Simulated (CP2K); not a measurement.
Set up this calculation in CP2K 2026.2, as the native input.

| Property | Result |
| --- | --- |
| Task | band structure |
| Functional | PBEsol |
| Potentials or basis | POTENTIAL_UZH Hg GTH-PBE-q12, I GTH-PBE-q7; TZVP-MOLOPT-PBE-GTH basis |
| Density cutoff | 6123 eV |
| k mesh | 7 × 7 × 2 |
| Occupations | fermi-dirac, width 0.05 eV |
| Spin | no spin polarisation |
| SCF solver | diagonalisation with k points |
| Quickstep method | GPW |
| EPS_DEFAULT | 1.0E-9 |
| EPS_SCF | 1.0E-6 |
| MAX_SCF | 100 |
| SCF_GUESS | ATOMIC |
| k points reduced by the point group | yes |
| Mesh centred on Gamma | yes |
| CHOLESKY | OFF |
| EPS_EIGVAL | 1.0E-7 |
| MIXING METHOD | BROYDEN_MIXING |
| MIXING ALPHA | 0.4 |
| NBUFFER | 8 |
| NGRIDS | 5 |
| Basis sets | Hg TZVP-MOLOPT-PBE-GTH-q12, I TZVP-MOLOPT-PBE-GTH-q7 |
| Potentials | Hg GTH-PBE-q12 of POTENTIAL_UZH, I GTH-PBE-q7 of POTENTIAL_UZH |
| ADDED_MOS | [18] |
| Points a segment of the path (NPOINTS) | 6 |
| Bands added on the path | 4 |
| MPI ranks | 3 |
| REL_CUTOFF (Ry) | 60 Ry |
| MIXING BETA (1/bohr) | 1.5 1/bohr |
| CUTOFF of the grids | 450 Ry |

The system is HgI2.

```
Hg I
1.0
     4.39573    0.00000    0.00000
    -1.84702    3.98886    0.00000
     0.00000    0.00000   13.94300
Hg I
2 4
Direct
  0.34140 0.65860 0.50390
  0.65860 0.34140 0.00390
  0.59310 0.40690 0.37110
  0.40690 0.59310 0.87110
  0.08940 0.91060 0.63680
  0.91060 0.08940 0.13680
```

The input as run:

hgi2_bands.inp

```
&GLOBAL
  PROJECT hgi2_bands
  RUN_TYPE ENERGY_FORCE
  PRINT_LEVEL LOW
&END GLOBAL
&FORCE_EVAL
  METHOD QS
  STRESS_TENSOR ANALYTICAL
  &DFT
    BASIS_SET_FILE_NAME BASIS_MOLOPT_UZH
    POTENTIAL_FILE_NAME POTENTIAL_UZH
    &MGRID
      CUTOFF 450
      REL_CUTOFF 60
      NGRIDS 5
    &END MGRID
    &QS
      METHOD GPW
      EPS_DEFAULT 1.0E-9
    &END QS
    &KPOINTS
      SCHEME MONKHORST-PACK 7 7 2
      GAMMA_CENTERED T
      SYMMETRY T
      SYMMETRY_BACKEND SPGLIB
    &END KPOINTS
    &SCF
      SCF_GUESS ATOMIC
      EPS_SCF 1.0E-6
      MAX_SCF 100
      ADDED_MOS 18
      CHOLESKY OFF
      EPS_EIGVAL 1.0E-7
      &DIAGONALIZATION ON
        ALGORITHM STANDARD
      &END DIAGONALIZATION
      &MIXING ON
        METHOD BROYDEN_MIXING
        ALPHA 0.4
        BETA 1.5
        NBUFFER 8
      &END MIXING
      &SMEAR ON
        METHOD FERMI_DIRAC
        ELECTRONIC_TEMPERATURE [K] 580.226
      &END SMEAR
    &END SCF
    &XC
      &XC_FUNCTIONAL
        &GGA_X_PBE_SOL
        &END GGA_X_PBE_SOL
        &GGA_C_PBE_SOL
        &END GGA_C_PBE_SOL
      &END XC_FUNCTIONAL
    &END XC
    &PRINT
      &KPOINTS ON
      &END KPOINTS
      &MULLIKEN ON
      &END MULLIKEN
      &MO ON
        ENERGIES T
        OCCUPATION_NUMBERS T
        &EACH
          QS_SCF 0
        &END EACH
        ADD_LAST NUMERIC
      &END MO
      &BAND_STRUCTURE
        FILE_NAME bands.bs
        ADDED_MOS 4
        &KPOINT_SET
          UNITS B_VECTOR
          NPOINTS 6
          SPECIAL_POINT GAMMA 0.00000000 0.00000000 0.00000000
          SPECIAL_POINT X 0.35206715 0.35206715 0.00000000
          SPECIAL_POINT S 0.00000000 0.50000000 0.00000000
          SPECIAL_POINT R 0.00000000 0.50000000 0.50000000
          SPECIAL_POINT A 0.35206715 0.35206715 0.50000000
          SPECIAL_POINT Z 0.00000000 0.00000000 0.50000000
          SPECIAL_POINT GAMMA 0.00000000 0.00000000 0.00000000
          SPECIAL_POINT Y -0.50000000 0.50000000 0.00000000
          SPECIAL_POINT X1 -0.35206715 0.64793285 0.00000000
          SPECIAL_POINT A1 -0.35206715 0.64793285 0.50000000
          SPECIAL_POINT T -0.50000000 0.50000000 0.50000000
          SPECIAL_POINT Y -0.50000000 0.50000000 0.00000000
        &END KPOINT_SET
        &KPOINT_SET
          UNITS B_VECTOR
          NPOINTS 6
          SPECIAL_POINT Z 0.00000000 0.00000000 0.50000000
          SPECIAL_POINT T -0.50000000 0.50000000 0.50000000
        &END KPOINT_SET
      &END BAND_STRUCTURE
    &END PRINT
  &END DFT
  &SUBSYS
    &CELL
      A 4.3957330973 0.0000000000 0.0000000000
      B -1.8470150036 3.9888601177 0.0000000000
      C 0.0000000000 0.0000000000 13.9430000000
      PERIODIC XYZ
    &END CELL
    &COORD
      Hg  0.2842591980 2.6270632735 7.0258777000
      Hg  2.2644588957 1.3617968442 0.0543777000
      I   1.8555588950 1.6230671819 5.1742473000
      I   0.6931591987 2.3657929358 12.1457473000
      I   -1.2889133234 3.6322560232 8.8789024000
      I   3.8376314171 0.3566040945 1.9074024000
    &END COORD
    &KIND Hg
      BASIS_SET TZVP-MOLOPT-PBE-GTH-q12
      POTENTIAL GTH-PBE-q12
    &END KIND
    &KIND I
      BASIS_SET TZVP-MOLOPT-PBE-GTH-q7
      POTENTIAL GTH-PBE-q7
    &END KIND
    &PRINT
      &ATOMIC_COORDINATES ON
      &END ATOMIC_COORDINATES
      &CELL ON
      &END CELL
    &END PRINT
  &END SUBSYS
  &PRINT
    &FORCES ON
    &END FORCES
    &STRESS_TENSOR ON
    &END STRESS_TENSOR
  &END PRINT
&END FORCE_EVAL
```

Potentials or basis: POTENTIAL_UZH Hg GTH-PBE-q12, I GTH-PBE-q7; TZVP-MOLOPT-PBE-GTH basis.

Launch:

```console
$ OMP_NUM_THREADS=1 mpirun -n 3 cp2k.psmp -i hgi2_bands.inp -o hgi2_bands.out
```

It gave:

| Quantity | Value |
| --- | --- |
| Pressure | 0.9 GPa |
| Largest force | 0.468 eV/Å |
| Band gap on the k mesh | 1.99 eV, indirect (least direct gap 2.14 eV) |
| Band gap along the path | 1.92 eV, indirect (least direct gap 2.13 eV) |
| Mulliken charges | Hg +0.09; I -0.05, -0.04 e |

Caveat: Mulliken charges move with the basis; the potentials were made for another functional, which shifts forces and pressure; spin-orbit coupling is left out, which moves the levels of the heavy elements; this functional lacks dispersion, which binds the layers, so the pressure and a relaxed spacing across them are unreliable; the basis of atomic orbitals isn't converged, which shifts pressures, moduli and gaps.

Wall time 18 s on 3 MPI ranks on Intel(R) Xeon(R) 6975P-C (Granite Rapids), on a shared host.
